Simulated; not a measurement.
Relaxing HgTe

Level of theory: DFT PBE+D3(BJ), scalar-relativistic, plane waves, PAW. Settings: 420 eV cutoff, 12×12×4 k-mesh, Gaussian smearing of 0.02 eV, no spin polarisation.

What was changed in HgO: O → Te on all its sites, cell and atoms relaxed.

Spin–orbit coupling is left out, which can shift energies with elements as heavy as these.

Command:

```bash
dft run input.yaml --threads 1 --pin off --max-ram 2560MiB --backend cpu --events-out ev --progress --plain --runs-dir out
```

Input:

```yaml
crystal:
  lattice:
    - [4.5304157813, 0.0, 0.0]
    - [-2.2652078906, 3.9234551563, 0.0]
    - [0.0, 0.0, 10.2670517903]
  atoms:
    - { symbol: Hg, position: [0.6446034335, 0.6446034335, 0.0] }
    - { symbol: Hg, position: [0.3553965665, 0.0, 0.6666666667] }
    - { symbol: Hg, position: [0.0, 0.3553965665, 0.3333333333] }
    - { symbol: Te, position: [0.5427887924, 0.5427887924, 0.5] }
    - { symbol: Te, position: [0.4572112076, 0.0, 0.1666666667] }
    - { symbol: Te, position: [0.0, 0.4572112076, 0.8333333333] }
basis:
  ecutwfc: 420
kpoints:
  mp_grid: { grid: [12, 12, 4] }
hamiltonian:
  xc: pbe
  dispersion: d3bj
scf:
  occupations: { method: gaussian, width: 0.02 }
output:
  forces: true
  stress: true
  eigenvalues: true
relax:
  adjacent_minimum: "off"
  f_tol: 0.01
  max_steps: 60
  cell: { stress_tol: 0.1 }
```

F is the free energy. Steps run on the plane waves of an earlier cell, but the last one, and at times one on the way, on a freshly chosen basis, so a repeated geometry can differ a little in energy.

Steps:

```json
{"step": "1", "F − F(1) (eV)": "0.0000", "largest force component (eV/Å)": "0.024", "V (Å³/atom)": "30.416", "P (GPa)": "-0.18"}
{"step": "2", "F − F(1) (eV)": "-0.0014", "largest force component (eV/Å)": "0.005", "V (Å³/atom)": "30.097", "P (GPa)": "0.17"}
{"step": "3", "F − F(1) (eV)": "-0.0017", "largest force component (eV/Å)": "0.007", "V (Å³/atom)": "30.217", "P (GPa)": "0.03"}
{"step": "4", "F − F(1) (eV)": "-0.0014", "largest force component (eV/Å)": "0.007", "V (Å³/atom)": "30.217", "P (GPa)": "0.03"}
```

Relaxed structure:

```yaml
crystal:
  lattice:
    - [4.52134, 0.00000, 0.00000]
    - [-2.26067, 3.91559, 0.00000]
    - [0.00000, 0.00000, 10.24086]
  atoms:
    - { symbol: Hg, position: [0.64882, 0.64882, 0.00000] }
    - { symbol: Hg, position: [0.35118, 0.00000, 0.66667] }
    - { symbol: Hg, position: [0.00000, 0.35118, 0.33333] }
    - { symbol: Te, position: [0.54448, 0.54448, 0.50000] }
    - { symbol: Te, position: [0.45552, 0.00000, 0.16667] }
    - { symbol: Te, position: [0.00000, 0.45552, 0.83333] }
```

Symmetry: P3_221, No. 154, trigonal system. The conventional cell has a = 4.521 Å, b = 4.521 Å, c = 10.241 Å, α = 90.00°, β = 90.00°, γ = 120.00°. Hg (site symmetry 2) has 4 Te at 2.75 to 3.12 Å as nearest neighbours. Te (site symmetry 2) has 4 Hg at 2.75 to 3.12 Å as nearest neighbours.

The run converged. The run took 5 min on 1 thread of Arm Neoverse V1 (shared host), peak memory 0.8 GiB.